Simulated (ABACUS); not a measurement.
# SnS (Fm-3m) in ABACUS: reference runs

Aim: a first look at SnS with PBEsol, on the cell as given.

All numbers are computed with ABACUS 3.10.1; they aren't measurements. Logs are shortened: lines on timing, memory, paths and dates and some standing lists are left out, and cuts for length are marked.

## 1. The crystal as given

Symmetry: Fm-3m, No. 225, cubic system. Conventional cell: a = 5.800 Å, b = 5.800 Å, c = 5.800 Å, α = 90.00°, β = 90.00°, γ = 90.00°. Sn (site symmetry m-3m) is surrounded by 6 S at 2.90 Å. Around S (site symmetry m-3m) lie 6 Sn at 2.90 Å.

Measurements of this composition are mostly on another form, of space group No. 62.

## 2. Single point, PBEsol

The input, INPUT:

```
INPUT_PARAMETERS
suffix              SnS
calculation         scf
basis_type          pw
pseudo_dir          ./
symmetry            1
dft_functional      pbesol
ecutwfc             73
pseudo_rcut         7
nspin               1
nbands              14
ks_solver           dav
smearing_method     fd
smearing_sigma      0.00367493
scf_thr             1e-08
scf_nmax            100
mixing_type         broyden
mixing_beta         0.7
cal_force           1
cal_stress          1
kpar                4
```

The input, STRU:

```
ATOMIC_SPECIES
Sn 118.7100 Sn.upf
S 32.0600 S.upf

LATTICE_CONSTANT
1.8897261246

LATTICE_VECTORS
0.0000000000 2.9000000000 2.9000000000
2.9000000000 0.0000000000 2.9000000000
2.9000000000 2.9000000000 0.0000000000

ATOMIC_POSITIONS
Direct

Sn
0.0
1
0.5000000000 0.5000000000 0.5000000000 1 1 1

S
0.0
1
0.0000000000 0.0000000000 0.0000000000 1 1 1
```

The input, KPT:

```
K_POINTS
0
Gamma
8 8 8 0 0 0
```

Potentials or basis: PseudoDojo NC SR 0.4.1 PBEsol standard, plane waves.

Command:

```sh
OMP_NUM_THREADS=1 mpirun -np 4 abacus > log
```

running log:

```text
ABACUS v3.10.1

               Atomic-orbital Based Ab-initio Computation at UStc

 ------------------------------------------------------------------------------------

 READING GENERAL INFORMATION
                           global_out_dir = OUT.SnS/
                           global_in_card = INPUT
                               pseudo_dir = ./
                              orbital_dir =
                                    DSIZE = 4
                                    GSIZE = 1

 READING UNITCELL INFORMATION
                                    ntype = 2
                  lattice constant (Bohr) = 1.88973
              lattice constant (Angstrom) = 1

 READING ATOM TYPE 1
                               atom label = Sn
                      L=0, number of zeta = 1
                      L=1, number of zeta = 1
                      L=2, number of zeta = 1
             number of atom for this type = 1

 READING ATOM TYPE 2
                               atom label = S
                      L=0, number of zeta = 1
                      L=1, number of zeta = 1
                      L=2, number of zeta = 1
             number of atom for this type = 1

                        TOTAL ATOM NUMBER = 2
DIRECT COORDINATES
    atom                   x                   y                   z     mag                  vx                  vy                  vz
taud_Sn1            0.5000000000        0.5000000000        0.5000000000  0.0000        0.0000000000        0.0000000000        0.0000000000
taud_S1            0.0000000000        0.0000000000        0.0000000000  0.0000        0.0000000000        0.0000000000        0.0000000000

                          Volume (Bohr^3) = 329.17
                             Volume (A^3) = 48.7779

 Lattice vectors: (Cartesian coordinate: in unit of a_0)
                   +0                +2.9                +2.9
                 +2.9                  +0                +2.9
                 +2.9                +2.9                  +0
 Reciprocal vectors: (Cartesian coordinate: in unit of 2 pi/a_0)
            -0.172414           +0.172414           +0.172414
            +0.172414           -0.172414           +0.172414
            +0.172414           +0.172414           -0.172414
 The esolver type has been set to : ksdft_pw

                PAO radial cut off (Bohr) = 7

 Read in pseudopotential file is Sn.upf
                     pseudopotential type = NC
          exchange-correlation functional = PBESOL
                 nonlocal core correction = 1
                        valence electrons = 14
                                     lmax = 2
                           number of zeta = 3
                     number of projectors = 6
                           L of projector = 0
[... 5 lines left out ...]
                PAO radial cut off (Bohr) = 7

 Read in pseudopotential file is S.upf
                     pseudopotential type = NC
          exchange-correlation functional = PBESOL
                 nonlocal core correction = 1
                        valence electrons = 6
                                     lmax = 2
                           number of zeta = 2
                     number of projectors = 6
                           L of projector = 0
                           L of projector = 0
                           L of projector = 1
                           L of projector = 1
                           L of projector = 2
                           L of projector = 2
     initial pseudo atomic orbital number = 13

 SETUP THE ELECTRONS NUMBER
            electron number of element Sn = 14
      total electron number of element Sn = 14
             electron number of element S = 6
       total electron number of element S = 6
            AUTOSET number of electrons:  = 20
                           occupied bands = 10
                                   NBANDS = 14
                                   NLOCAL = 18

%%%%%%%%%%%%%%%%%%%%%%%%%%%%%%%%%%%%%%%%%%%%%%%%%%%%%%%%%%%%%%%%%%%%%%%%%%%%%%%%%%%%%%%%%%%%%%%%%%%%%%%%%%
 Warning: the number of valence electrons in pseudopotential > 4 for Sn: [Kr] 4d10 5s2 5p2
 Pseudopotentials with additional electrons can yield (more) accurate outcomes, but may be less efficient.
 If you're confident that your chosen pseudopotential is appropriate, you can safely ignore this warning.
%%%%%%%%%%%%%%%%%%%%%%%%%%%%%%%%%%%%%%%%%%%%%%%%%%%%%%%%%%%%%%%%%%%%%%%%%%%%%%%%%%%%%%%%%%%%%%%%%%%%%%%%%%

 SETUP THE PLANE WAVE BASIS
 energy cutoff for charge/potential (unit:Ry) = 292
            fft grid for charge/potential = [ 45, 45, 45 ]
                        fft grid division = [ 1, 1, 1 ]
        big fft grid for charge/potential = [ 45, 45, 45 ]
                                     nbxx = 91125
                                     nrxx = 91125
[... 63 lines left out ...]
                                    ibrav = 2
                       right hand lattice = 1
                        ROTATION MATRICES = 48
                               nkstot_ibz = 29
K-POINTS REDUCTION ACCORDING TO SYMMETRY
     IBZ    DIRECT_X    DIRECT_Y    DIRECT_Z  WEIGHT  ibz2bz
       1  0.00000000  0.00000000  0.00000000  0.0020       0
       2  0.12500000  0.12500000  0.12500000  0.0156       1
       3  0.25000000  0.25000000  0.25000000  0.0156       2
       4  0.37500000  0.37500000  0.37500000  0.0156       3
       5  0.50000000  0.50000000  0.50000000  0.0078       4
       6  0.12500000  0.12500000  0.00000000  0.0117       9
[... 21 lines left out ...]
      28 -0.12500000  0.50000000  0.37500000  0.0234     101
      29  0.50000000  0.25000000 -0.25000000  0.0117     166

                               nkstot now = 29
[... K-POINTS DIRECT COORDINATES: 29 rows ...]

           k-point number in this process = 8
       minimum distributed K point number = 7
[... stars of the k points ...]

[... K-POINTS CARTESIAN COORDINATES: 8 rows ...]

[... K-POINTS DIRECT COORDINATES: 8 rows ...]

 SETUP PLANE WAVES FOR WAVE FUNCTIONS
     energy cutoff for wavefunc (unit:Ry) = 73
              fft grid for wave functions = [ 45, 45, 45 ]
                    number of plane waves = 4111
                         number of sticks = 349

 PARALLEL PW FOR WAVE FUNCTIONS
     PROC   COLUMNS(POT)             PW
        1            349           4111
 --------------- sum -------------------
        1            349           4111

 SETUP NONLOCAL PSEUDOPOTENTIALS IN PLANE WAVE BASIS
 Sn non-local projectors:
 projector 1 L=0
 projector 2 L=0
 projector 3 L=1
 projector 4 L=1
 projector 5 L=2
 projector 6 L=2
 S non-local projectors:
 projector 1 L=0
 projector 2 L=0
 projector 3 L=1
 projector 4 L=1
 projector 5 L=2
 projector 6 L=2
      TOTAL NUMBER OF NONLOCAL PROJECTORS = 36

 Init Non-Local PseudoPotential table :
 Init Non-Local-Pseudopotential done.

                                     npwx = 3488

 Make real space PAO into reciprocal space.
       max mesh points in Pseudopotential = 701
     dq(describe PAO in reciprocal space) = 0.01
                                    max q = 1030

 number of pseudo atomic orbitals for Sn is 3
WARNING: norm of atomic wavefunction # 2 of atomic type Sn is 0.999796, renormalized
WARNING: norm of atomic wavefunction # 3 of atomic type Sn is 0.992683, renormalized

 number of pseudo atomic orbitals for S is 2
WARNING: norm of atomic wavefunction # 1 of atomic type S is 0.999996, renormalized
WARNING: norm of atomic wavefunction # 2 of atomic type S is 0.999702, renormalized

 -------------------------------------------
 SELF-CONSISTENT
 -------------------------------------------
                                 init_chg = atomic

 PW ALGORITHM --------------- ION=   1  ELEC=   1--------------------------------
 Notice: Threshold on eigenvalues was too large.
 hsover_error=0.2 > DRHO=0.0837752
 Origin diag ethr = 0.01
 New diag ethr = 0.000418876

 Density error is 0.0825986295411
                          Error Threshold = 0.000418875930639
----------------------------------------------------------
     Energy           Rydberg                 eV
----------------------------------------------------------
 E_KohnSham     -179.3322127982      -2439.9399290036
 E_Harris       -180.2048154389      -2451.8122970069
 E_Fermi        0.6468923263         8.8014216307
----------------------------------------------------------
[... 63 lines left out ...]
 Density error is 8.85962022507e-10
                          Error Threshold = 1.0222204736e-10
----------------------------------------------------------
     Energy           Rydberg                 eV
----------------------------------------------------------
 E_KohnSham     -179.3595183869      -2440.3114405979
 E_KS(sigma->0) -179.3595168239      -2440.3114193313
 E_Harris       -179.3594755169      -2440.3108573211
 E_band         -7.2844875543        -99.1105377486
 E_one_elec     -55.2519961312       -751.7419732588
 E_Hartree      39.5134609734        537.6082169391
 E_xc           -49.8694915507       -678.5092414519
 E_Ewald        -113.7514885523      -1547.6684002932
 E_entropy(-TS) -0.0000031261        -0.0000425332
 E_descf        0.0000000000         0.0000000000
 E_exx          0.0000000000         0.0000000000
 E_Fermi        0.6554989870         8.9185212571
----------------------------------------------------------

 charge density convergence is achieved
 final etot is -2440.3114406 eV
 EFERMI = 8.9185212571 eV

 STATE ENERGY(eV) AND OCCUPATIONS    NSPIN == 1
 1/8 kpoint (Cartesian) = 0.0000 0.0000 0.0000 (3479 pws)
       1       -12.8395     0.00390625
       2       -12.8395     0.00390625
       3       -12.8395     0.00390625
       4       -12.8315     0.00390625
       5       -12.8315     0.00390625
       6       -5.30068     0.00390625
       7        3.85015     0.00390625
       8        6.12991     0.00390625
       9        6.12991     0.00390625
      10        6.12991     0.00390625
      11        13.4899    7.67372e-43
      12        13.4899    7.67372e-43
      13        13.4899    7.67372e-43
      14        14.5661    3.44521e-52
[... 66 lines left out ...]
       1       -12.8410      0.0234375
       2       -12.8357      0.0234375
       3       -12.8357      0.0234375
       4       -12.8355      0.0234375
       5       -12.8298      0.0234375
       6       -5.13042      0.0234375
       7        3.07890      0.0234375
       8        5.89084      0.0234375
       9        5.89084      0.0234375
      10        7.20929      0.0234375
      11        11.2899    5.91628e-23
      12        13.1585    3.47960e-39
      13        13.1585    3.47960e-39
      14        13.6905    8.34489e-44

[... levels at 2 further k points ...]

------------------------------------------------------------------------------------------
 TOTAL-FORCE (eV/Angstrom)
------------------------------------------------------------------------------------------
                       Sn1         0.0000000000         0.0000000000         0.0000000000
                        S1         0.0000000000         0.0000000000         0.0000000000
------------------------------------------------------------------------------------------

----------------------------------------------------------------
 TOTAL-STRESS (KBAR)
----------------------------------------------------------------
       -17.4458441287         0.0000000000        -0.0000000000
         0.0000000000       -17.4458441287        -0.0000000000
         0.0000000000        -0.0000000000       -17.4458441287
----------------------------------------------------------------
 TOTAL-PRESSURE: -17.445844 KBAR

 --------------------------------------------
 !FINAL_ETOT_IS -2440.3114405978944887 eV
 --------------------------------------------
```

Wall time 5 s (4 MPI ranks of Intel Xeon 6975P-C (Granite Rapids), shared host); peak memory 0.36 GiB.

What came out:

```yaml
Free_energy: -2440.3114 eV
Pressure: -1.7 GPa
Band_gap_on_the_k_mesh: 0.66 eV, indirect (least direct gap 0.71 eV)
```

Caveat: spin-orbit coupling is left out, which moves the levels of the heavy elements. A k mesh can miss the band edges.
